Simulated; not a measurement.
CaF2 (Fluorite):

```xyz
3
Lattice="0.0000 2.7310 2.7310 2.7310 0.0000 2.7310 2.7310 2.7310 0.0000" Properties=species:S:1:pos:R:3 pbc="T T T"
Ca    0.0000    0.0000    0.0000
F     4.0965    4.0965    4.0965
F     1.3655    1.3655    1.3655
```

```yaml
Program: an electronic-structure code
Task: relaxation of cell and atoms
Functional: RPBE
Dispersion: D3(BJ)
Potentials_or_basis: built-in PAW
Cutoff: "420 eV (not typed: the program's choice for these potentials)"
k_mesh: 8 × 8 × 8
Occupations: fermi-dirac, width 0.05 eV
Spin: no spin polarisation
```

At the start: volume 13.58 Å³/atom.

How do energy, volume and symmetry change on relaxing?

It ends after 7 steps and the volume is 12.75 Å³/atom (-6.1 %); space group Fm-3m (No. 225, to 0.05 Å).

The path:
```csv
step,energy change (eV),largest force (eV/Å),volume (Å³)
1,0.0000,0.0000,40.74
2,-0.0445,0.0000,38.73
3,-0.0467,0.0000,38.34
4,-0.0466,0.0000,38.37
5,-0.0418,0.0000,38.37
6,-0.0423,0.0000,38.25
7,-0.0419,0.0000,38.25
```

Final structure:
```yaml
crystal:
  lattice:
    - [0.00000, 2.67415, 2.67415]
    - [2.67415, 0.00000, 2.67415]
    - [2.67415, 2.67415, 0.00000]
  atoms:
    - { symbol: Ca, position: [0.00000, 0.00000, 0.00000] }
    - { symbol: F, position: [0.75000, 0.75000, 0.75000] }
    - { symbol: F, position: [0.25000, 0.25000, 0.25000] }
```

Caveat: the plane-wave basis is chosen anew once the cell has moved, so the energies of steps on either side of that aren't comparable; the pressure holds a Pulay correction of +0.5 GPa for the finite cutoff; the PAW data sets come from PBE, with cores solved anew for the run's functional, which leaves a small shift of forces and pressure.

The RPBE+D3(BJ) cell relaxation behind this (3 atoms in its input) needed 4 s of wall time on 2 threads of Intel Xeon 6975P-C (Granite Rapids), with a peak memory of 0.36 GiB. The command was `dft run input.yaml --threads 2 --pin off --max-ram 5632MiB --backend cpu --events-out ev --progress --plain --runs-dir out`. The host was shared with other jobs. The program was a development build.
